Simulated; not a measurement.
A crystal relaxed with r2SCAN in a plane-wave code has space group P2_1 (No. 4) and a = 5.456 Å, b = 4.820 Å, c = 8.134 Å, β = 107.0°.

```json
{"atom": "Li", "site": "2a", "x": "0.4407", "y": "0.0078", "z": "0.6047"}
{"atom": "Li", "site": "2a", "x": "0.3041", "y": "0.4980", "z": "0.9933"}
{"atom": "H", "site": "2a", "x": "0.0071", "y": "0.3736", "z": "0.4514"}
{"atom": "H", "site": "2a", "x": "0.9717", "y": "0.6160", "z": "0.3149"}
{"atom": "S", "site": "2a", "x": "0.7089", "y": "0.4955", "z": "0.7919"}
{"atom": "Xx", "site": "2a", "x": "0.5646", "y": "0.3837", "z": "0.6209"}
{"atom": "Xx", "site": "2a", "x": "0.0862", "y": "0.0438", "z": "0.5912"}
{"atom": "Xx", "site": "2a", "x": "0.3975", "y": "0.8745", "z": "0.0758"}
{"atom": "Xx", "site": "2a", "x": "0.6763", "y": "0.8012", "z": "0.7899"}
{"atom": "Xx", "site": "2a", "x": "0.9811", "y": "0.4208", "z": "0.8288"}
```

The r2SCAN gap is direct at Γ: 6.48 eV. The HSE06 gap is direct at Γ: 7.70 eV. Meshes: r2SCAN 6×6×4, HSE06 4×4×2. r2SCAN's ε∞ is 2.2 along all three axes, to this precision.

Problem. Which element is Xx?
A. O
B. Se
C. Te

Solution. A. Xx is O: Li₂SO₅H₂ (P2_1) from a database structure. Li is surrounded by 4 O at 1.91–1.94 Å; Li is surrounded by 4 O at 1.91–1.98 Å; H is surrounded by 1 O at 0.97 Å; S is surrounded by 4 O at 1.47–1.48 Å; O is surrounded by 1 S at 1.48 Å and 2 Li at 1.92 Å; O is surrounded by 2 H at 0.97 Å and 1 Li at 1.91 Å; O is surrounded by 1 S at 1.48 Å and 2 Li at 1.95–1.96 Å (further sites aren't listed).

(Simulation; spin polarisation is off.)

The meshes of the hybrids are coarse, so their gaps aren't converged to the digits shown.

For a response run the program warns that the ground state's bands aren't all converged, so ε∞ carries an extra error.

Cost: 7 timed runs behind this (inputs of 20 atoms) took 8 to 76 s of wall time each (median 27 s), on one NVIDIA H100 GPU, with 2 threads of AMD EPYC 7R13 (Zen 3). For example: r2SCAN single point, 20 s; r2SCAN relaxation, 26 s; HSE06 single point, 72 s. This isn't a like-for-like benchmark. The hosts were shared with other jobs. The program was a development build.
